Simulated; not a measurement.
Perturbing Th3Sb4

Base: an entry of the Crystallography Open Database (COD) whose atoms were relaxed with r2SCAN, the cell held.

```
Th Sb
1.0
    -4.68600    4.68600    4.68600
     4.68600   -4.68600    4.68600
     4.68600    4.68600   -4.68600
Th Sb
6 8
Direct
  0.25000 0.62500 0.37500
  0.37500 0.25000 0.62500
  0.75000 0.87500 0.12500
  0.12500 0.75000 0.87500
  0.62500 0.37500 0.25000
  0.87500 0.12500 0.75000
  0.15886 0.15886 0.15886
  0.84114 0.50000 0.00000
  0.50000 0.00000 0.34114
  0.00000 0.84114 0.50000
  0.34114 0.50000 0.00000
  0.65886 0.65886 0.65886
  0.00000 0.34114 0.50000
  0.50000 0.00000 0.84114
```

Atom numbers follow the list; atoms alike are taken as one site, whose name carries the number of the first.

The numbers come from a DFT calculation (r2SCAN, plane waves and PAW, scalar-relativistic, 500 eV cutoff, Γ-centred 4×4×4 k-points, Fermi–Dirac smearing 0.02 eV).

Gradients in 10²¹ V/m²:

```tsv
site	atoms	V_zz base	η base	V_zz variant	η variant
Th1	1	1.81	0.00	1.62	0.31
Th2	2	1.81	0.00	2.60	0.89
Th3	3	1.81	0.00	2.67	0.15
Th4	4	1.81	0.00	2.25	0.12
Th5	5	1.81	0.00	1.70	0.15
Th6	6	1.81	0.00	2.06	0.43
Sb7	7	-3.15	0.00	-3.18	0.08
Sb8	8	-3.15	0.00	-3.18	0.02
Sb9	9	-3.15	0.00	-2.96	0.42
Sb10	10	-3.15	0.00	-3.11	0.05
Sb11	11	-3.15	0.00	-2.98	0.14
Sb12	12	-3.15	0.00	-3.14	0.01
Sb13	13	-3.15	0.00	-3.17	0.04
Sb14	14	-3.15	0.00	-3.14	0.02
```

Question: Which change was made?
A. atom 9 (Sb) moved by 0.05 Å along (0.050, 0.000, 0.000) Å
B. equal xy, yz and zx engineering shear strains of +2 %, ions at fixed fractional positions
C. volume scaled by 1.02, ions at fixed fractional positions
D. x and y stretched by 4 %, ions at fixed fractional positions

Answer: A. It leaves 14 symmetry-distinct sites where the base has 2, which no other option does. The largest change of V_zz is on Th3, from 1.81 to 2.67. The whole tensor moves most on Th2, by 1.56 along its most changed direction. In per cent, |V_zz| changes by -11 to +47 on Th, -6 to +1 on Sb (all sites that start above 0.5). Where |V_zz| stays above 0.1, η moves most on Th2, from 0.00 to 0.89.

Spin–orbit coupling is left out, which shifts gradients on Th by tens of per cent. With these PAW files V_zz is typically within 2 to 3 % of all-electron values, but misses above 10 % occur on Sb. With a gap of 0.2 eV on this mesh, the gradients can still move by some per cent as the k-mesh gets denser.
For the variant: The atoms aren't relaxed after the move (largest force 0.4 eV/Å).

Run times: 5 timed runs behind this (inputs of 14 atoms) needed 1.7 to 8.5 min of wall time each (median 3.6 min), on one thread of Arm Neoverse V2. Launch command: `dft run input.yaml --threads 1 --pin off --max-ram 3072MiB --backend cpu --events-out ev --progress --plain --runs-dir out`. The hosts were shared, so the times are rough. The program was a development build.
